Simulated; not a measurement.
**SCF questions for VO$_{2}$**

VO$_{2}$ is taken in the coordinates of a database entry, unrelaxed (space group Pnma), 12 atoms in the cell. Forces or pressure are large there, so the entry is far from the computed equilibrium and may be faulty or of a sample under other conditions. Source: COD entry 9000071; it may be a high-temperature, high-pressure or metastable form.

```
V O
1.0
     9.39000    0.00000    0.00000
     0.00000    2.93000    0.00000
     0.00000    0.00000    4.89000
V O
4 8
Direct
  0.14300 0.25000 0.08800
  0.85700 0.75000 0.91200
  0.35700 0.75000 0.58800
  0.64300 0.25000 0.41200
  0.76500 0.25000 0.10600
  0.23500 0.75000 0.89400
  0.73500 0.75000 0.60600
  0.26500 0.25000 0.39400
  0.98700 0.25000 0.77300
  0.01300 0.75000 0.22700
  0.51300 0.75000 0.27300
  0.48700 0.25000 0.72700
```

Site labels below count the atoms in this order, from 1.

Computed with DFT, r2SCAN, PAW, plane waves, scalar-relativistic.

```
Plane-wave cutoff : 500 eV
k-point mesh      : 2×6×4 (Γ-centred)
Occupations       : Gaussian smearing, 0.05 eV
Valence electrons : 100
Spin              : collinear, starting moments V1 2.00, V2 -2.00, V3 -2.00, V4 2.00 μB
```

The total moment includes the space between the atomic spheres.

The starting density is a sum of atomic densities. β is the mixing step of the charge; the magnetisation has a step of its own, which the program sets unless it is named.

A semilocal functional without U tends to delocalise d and f electrons, and can give a metal where the real compound is an insulator. Only one magnetic start was run, with no search, so the state need not be the lowest.

Default run: converged in 20 iterations, antiferromagnetic, site moments V1 0.76, V2 -0.76, V3 -0.76, V4 0.76 μB, total 0.00 μB per cell, no gap on the k-mesh. The search for lower states is off, and runs that name a mixer don't switch to direct minimisation.

(1) Outcome with direct minimisation (limit 150 iterations)?

(2) Change to linear mixing, β 0.2, no preconditioner (limit 80 iterations). Does it converge, and to what?

(3) What happens with cutoff 700 eV?

Answers

(1) Converged in 14 iterations: the same free energy.

(2) Not converged after 80 iterations. The run falls into a cycle of 2 steps and the residual stays around 1e+02 eV: the moment flips between about -4.00 and 4.00 μB, as each step overshoots and the next one undoes it.

(3) Converged in 19 iterations: free energy shifted by -3.5 meV/atom, forces change by up to 0.002 eV/Å.

Cost: 4 timed runs behind this (inputs of 12 atoms; 1 unconverged or failed) lasted 1.8 to 11 min of wall time each, on 2 threads of Arm Neoverse V1. Launch command: `dft run input.yaml --threads 2 --pin off --max-ram 5120MiB --backend cpu --events-out ev --progress --plain --runs-dir out`. The hosts were shared, and the program was a development build.
